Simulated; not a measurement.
# BaTiO3: Hf on a Ti site

Level of theory: PBE, no spin polarisation, scalar-relativistic; plane waves to 420 eV (PAW set soft_2), k-mesh 2×2×2 shifted by half a step.

The relaxed host crystal (Kohn–Sham gap 2.39 eV):

```cif
data_structure
_symmetry_space_group_name_H-M 'P 1'
_symmetry_Int_Tables_number 1
_cell_length_a 3.9725
_cell_length_b 4.1054
_cell_length_c 4.1054
_cell_angle_alpha 89.508
_cell_angle_beta 90.000
_cell_angle_gamma 90.000
_cell_volume 66.95
loop_
_atom_site_label
_atom_site_type_symbol
_atom_site_fract_x
_atom_site_fract_y
_atom_site_fract_z
_atom_site_occupancy
Ba1 Ba 0.00000 0.00828 0.00828 1
Ti1 Ti 0.50000 0.52446 0.52446 1
O1 O 0.50000 0.97317 0.48994 1
O2 O 0.50000 0.48994 0.97317 1
O3 O 0.00000 0.48406 0.48406 1
```

Supercell of 30 atoms, rows of the matrix [[1,-1,-1],[-1,-1,-1],[0,1,-2]] times the cell vectors; Hf on a Ti site at (0.500, 0.524, 0.524) in fractions of the cell above. Atoms are relaxed at the host's cell. The cell loses 1 of its 6 Ti, so this is a heavily doped crystal.

Distances from the Hf atom (Å), by shell of the perfect crystal:

```csv
shell,perfect crystal,"relaxed, charge 0"
2 O,1.85,2.04
2 O,2.00,2.06
2 O,2.27,2.18
```

| charge | gap of the cell on the mesh (eV) | carriers |
| --- | --- | --- |
| 0 | 2.64 | none in the bands |

On this mesh the host's own supercell has a gap of 2.59 eV.

Formation energy of the neutral defect: -0.88 eV, taking atoms from and to the elements' standard states (no corrections for gases), so it belongs to those chemical potentials alone.

A negative value doesn't mean that the atoms enter by themselves: with the elements as reservoirs, compounds of them would form first.

Caveats: semilocal functionals make gaps too small, which shifts levels too; small supercell, so energies and levels can be off by tenths of an eV; the atoms kept the symmetry of the start, so a distorted state could lie lower.

Timing: 4 of the runs behind this (inputs of 5 to 30 atoms) took 2.4 to 19 s of wall time each, on 8 threads of Intel Xeon 6975P-C (Granite Rapids). Among them: PBE single point (30 atoms), 2.6 s; PBE cell relaxation (5 atoms), 8.3 s; PBE relaxation (30 atoms), 19 s. Launch command: `dft run input.yaml --threads 8 --pin off --max-ram 16384MiB --backend cpu --events-out ev --progress --plain --runs-dir out`. Each time covers all that its run computed. The machines were shared, so the times are rough. The program was a development build.
